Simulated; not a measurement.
# InGa₂N₃: computed properties

Method: DFT PBEsol, scalar-relativistic, plane waves, PAW.

Cutoff 420 eV; k points 6×6×6 on the computed 12-atom cell (Γ-centred); Gaussian smearing, width 0.02 eV; no spin polarisation.

The structure is relaxed at this level of theory with its symmetry kept. Whether it is the stable form of this composition wasn't checked.

Symmetry: Cmc2_1, No. 36, orthorhombic system. The conventional cell has a = 9.906 Å, b = 5.714 Å, c = 5.336 Å, α = 90.00°, β = 90.00°, γ = 90.00°. In (site symmetry m) is surrounded by 4 N at 2.15 to 2.16 Å. Ga (site symmetry 1) has 4 N at 1.95 to 1.96 Å as nearest neighbours. N (site symmetry 1) is surrounded by 3 Ga at 1.95 to 1.96 Å and 1 In at 2.15 Å. Around N (site symmetry m) lie 2 Ga at 1.95 Å and 2 In at 2.16 Å.

```
Volume per atom                                                                                                                             : 12.58 Å³
Formation energy from the elements' standard states (uncorrected)                                                                           : -0.380 eV/atom
Kohn–Sham band gap                                                                                                                          : 1.00 eV, direct at Γ
Löwdin character of the top 1 eV of the valence band                                                                                        : N 2p 87 %
Löwdin character of the lowest 1 eV of the conduction band                                                                                  : N 2s 31 %, N 2p 26 %, In 5s 17 %, Ga 4s 15 %
Electron masses at the edge by Cartesian direction of the standard setting (m_e; degenerate bands sorted by energy; no spin-orbit coupling) : x: 0.11; y: 0.11; z: 0.11
Hole masses at the edge by Cartesian direction of the standard setting (m_e; degenerate bands sorted by energy; no spin-orbit coupling)     : x: 2.0, 0.11; y: 1.4, 0.12; z: 2.2, 2.0
Bulk modulus                                                                                                                                : 169 GPa
Its pressure derivative                                                                                                                     : 4.5
```

Time and hardware: 10 of the runs behind this took 1.2 s to 6.9 min of wall time each (median 84 s), on 1 to 4 threads of Arm Neoverse N1 or Intel Xeon Platinum 8375C (Ice Lake), where recorded. Of these: PBEsol fixed-volume relaxation (4 runs), 76 s to 1.9 min each on 2 threads; PBEsol single point, 2.3 min on 2 threads; PBEsol cell relaxation, 6.9 min on 2 threads. Launch command of the longest: `dft run input.yaml --threads 2 --pin off --max-ram 5120MiB --backend cpu --events-out ev --progress --plain --runs-dir out`. Each time covers all that its run computed. Some hosts were shared with other jobs. The program was a development build.
